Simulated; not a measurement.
Wanted: the native input for a run.

| Quantity | Value |
| --- | --- |
| Task | relaxation of cell and atoms |
| Functional | PBEsol |
| Dispersion | D4 |
| Potentials or basis | built-in PAW |
| Cutoff | 420 eV (not typed: the program's choice for these potentials) |
| k mesh | 6 × 6 × 5 |
| Occupations | fermi-dirac, width 0.05 eV |
| Spin | no spin polarisation |

SiO2:

```xyz
9
Lattice="4.9150 0.0000 0.0000 -2.4575 4.2565 0.0000 0.0000 0.0000 5.4313" Properties=species:S:1:pos:R:3 pbc="T T T"
Si    2.3047    0.0000    1.8104
Si   -1.1523    1.9959    3.6209
Si    1.3051    2.2606    0.0000
O     2.7648    2.4969    4.7892
O     3.2374    0.6137    2.9788
O     1.3702    1.1459    1.1683
O    -1.0873    3.1105    2.4525
O     0.7800    3.6428    0.6421
O     0.3073    1.7596    4.2630
```

The cell comes from a database or a generator and needn't be the stable form of this composition.

The input as run:

input.yaml

```yaml
crystal:
  lattice:
    - [4.9149661767, 0.0, 0.0]
    - [-2.4574830884, 4.2564855678, 0.0]
    - [0.0, 0.0, 5.43130114]
  atoms:
    - { symbol: Si, position: [0.46891141, 0.0, 0.3333333333] }
    - { symbol: Si, position: [0.0, 0.46891141, 0.6666666667] }
    - { symbol: Si, position: [0.53108859, 0.53108859, 0.0] }
    - { symbol: O, position: [0.85582882, 0.58660571, 0.8817756867] }
    - { symbol: O, position: [0.73077689, 0.14417118, 0.5484423533] }
    - { symbol: O, position: [0.41339429, 0.26922311, 0.21510902] }
    - { symbol: O, position: [0.14417118, 0.73077689, 0.4515576467] }
    - { symbol: O, position: [0.58660571, 0.85582882, 0.1182243133] }
    - { symbol: O, position: [0.26922311, 0.41339429, 0.78489098] }
hamiltonian:
  xc: pbesol
  pseudopotentials: { kind: paw }
  dispersion: d4
kpoints:
  mp_grid: { grid: [6, 6, 5] }
scf:
  occupations: { method: fermi_dirac, width: 0.05 }
output:
  forces: true
  stress: true
  eigenvalues: true
  write_density: true
  write_potential: true
  elf: true
  volumetric_format: npy
relax:
  f_tol: 0.01
  max_steps: 40
  cell: { stress_tol: 0.05 }
```

Potentials or basis: built-in PAW.

Run with:

```console
$ dft run input.yaml --threads 4 --pin off --max-ram 11264MiB --backend cpu --events-out ev --progress --plain --runs-dir out
```

It gave:

```
Relaxed volume                         : 12.44 Å³/atom
Relaxed cell                           : a = 4.893 Å, b = 4.893 Å, c = 5.398 Å, α = 90.00°, β = 90.00°, γ = 120.00°
Space group after relaxing (to 0.05 Å) : P3_121 (No. 152)
Energy gained by relaxing              : 1.4 meV/atom
Ionic steps                            : 8
Pressure after relaxing                : 0.0 GPa
Band gap on the k mesh                 : 5.80 eV, indirect (least direct gap 6.08 eV)
```

Caveat: odd divisions of the mesh miss points on the zone boundary, where band edges often lie, so the gap on the mesh can be too wide; the plane-wave basis is chosen anew once the cell has moved, so the energies of steps on either side of that aren't comparable; the pressure holds a Pulay correction of +0.7 GPa for the finite cutoff; the PAW data sets come from PBE, with cores solved anew for the run's functional, which leaves a small shift of forces and pressure.

Wall time 18 s on 4 threads of Intel(R) Xeon(R) Platinum 8488C (Sapphire Rapids) (shared host), peak memory 0.51 GiB.
